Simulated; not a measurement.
**Notes on MgWO₄**

```
Mg W O
1.0
     4.67013    0.00000    0.00000
     0.00000    5.65330    0.00000
    -0.07971    0.00000    4.91031
Mg W O
2 2 8
Direct
  0.50000 0.67500 0.25000
  0.50000 0.32500 0.75000
  0.00000 0.18180 0.25000
  0.00000 0.81820 0.75000
  0.22000 0.10600 0.93500
  0.78000 0.10600 0.56500
  0.78000 0.89400 0.06500
  0.22000 0.89400 0.43500
  0.25500 0.37700 0.40100
  0.74500 0.37700 0.09900
  0.74500 0.62300 0.59900
  0.25500 0.62300 0.90100
```

The numbers come from plane-wave PAW DFT: r2SCAN, with U_eff = 0.74 eV on W d (all-electron-ortho-atomic projectors), no spin polarisation, 500 eV, 5×5×5 Γ-centred k points, fermi-dirac occupations (width 0.1 eV). Nothing was relaxed.

What is the character of the valence top and the conduction bottom?

Within 0.7 eV of the edges, the states project mainly on O p (97 %) below the gap and on W d (68 %) and O p (26 %) above it.

How is the charge shared?

Bader charges in e: Mg +1.78, W +3.16, O -1.27 to -1.20. In the mean W gives up most and O takes most.

What is the band gap?

The gap is 3.87 eV, indirect (the least direct gap found is 3.91 eV).

Which atom feels the largest force, and which way?

The largest is on W3 (and as large on other atoms): 0.58 eV/Å, components (0.00, -0.58, 0.00). It makes 128° with the line to a nearest neighbour, O10 at 1.78 Å.

Origin: a database entry at a rescaled volume. 

Cost: the run behind this (12 atoms in its input) took 2.1 min of wall time on one thread (processor not recorded). The program was a development build.
